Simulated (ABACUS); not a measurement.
**HRh: single point with PBE**

HRh:

```
Rh H
1.0
     0.00000    2.01248    2.01248
     2.01248    0.00000    2.01248
     2.01248    2.01248    0.00000
Rh H
1 1
Direct
  0.00000 0.00000 0.00000
  0.50000 0.50000 0.50000
```

The cell comes from a database or a generator and needn't be the stable form of this composition.

```json
{"Program": "ABACUS 3.10.1", "Task": "single point", "Functional": "PBE", "Potentials or basis": "PseudoDojo NC SR 0.4.1 PBE standard", "Cutoff": "1211 eV", "Density cutoff": "4844 eV", "Basis": "plane waves", "k mesh": "11 × 11 × 11", "Occupations": "fermi-dirac, width 0.05 eV", "Spin": "no spin polarisation"}
```

```yaml
Pressure: 2.6 GPa
Band_gap_on_the_k_mesh: none (metal or under the smearing width)
```

Levels at points of the mesh, in eV from the Fermi level:
| k point | band 5 | band 6 | band 7 | band 8 | band 9 | band 10 |
| --- | --- | --- | --- | --- | --- | --- |
| (0.00, 0.00, 0.00) | -10.79 | -2.83 | -2.83 | -2.83 | -1.30 | -1.30 |

Wall time 4.3 s on 4 MPI ranks on AMD EPYC 7R13 Processor (Zen 3), with other jobs on the host, peak memory 0.28 GiB a rank.
